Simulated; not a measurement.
Relax this structure to zero stress and force, keeping its symmetry:

```
Li In
1.0
     0.00000    3.44950    3.44950
     3.44950    0.00000    3.44950
     3.44950    3.44950    0.00000
Li In
2 2
Cartesian
  0.0000 0.0000 0.0000
  1.7248 1.7248 1.7248
  3.4495 3.4495 3.4495
  5.1743 5.1743 5.1743
```

Level of theory: DFT PBE+D3(BJ), scalar-relativistic, plane waves, PAW.

Settings: cutoff 420 eV, Γ-centred mesh 12×12×12 on the computed 4-atom cell, Gaussian smearing of 0.10 eV; no spin polarisation.

**Question.** What does it relax to?

**Answer.** The volume drops by 1.30 Å³/atom to 19.22 Å³/atom, and the energy falls by 9.6 meV/atom. Final structure:
```cif
data_structure
_symmetry_space_group_name_H-M 'P 1'
_symmetry_Int_Tables_number 1
_cell_length_a 4.7730
_cell_length_b 4.7730
_cell_length_c 4.7730
_cell_angle_alpha 60.000
_cell_angle_beta 60.000
_cell_angle_gamma 60.000
_cell_volume 76.89
loop_
_atom_site_label
_atom_site_type_symbol
_atom_site_fract_x
_atom_site_fract_y
_atom_site_fract_z
_atom_site_occupancy
Li1 Li 0.00000 0.00000 0.00000 1
Li2 Li 0.25000 0.25000 0.25000 1
In1 In 0.50000 0.50000 0.50000 1
In2 In 0.75000 0.75000 0.75000 1
```

Timing: the PBE+D3(BJ) cell relaxation behind this (4 atoms in its input) needed 46 s of wall time on one thread (processor not recorded). Launch command: `dft run input.yaml --threads 1 --pin off --max-ram 2560MiB --backend cpu --events-out ev --progress --plain --runs-dir out`. The program was a development build.
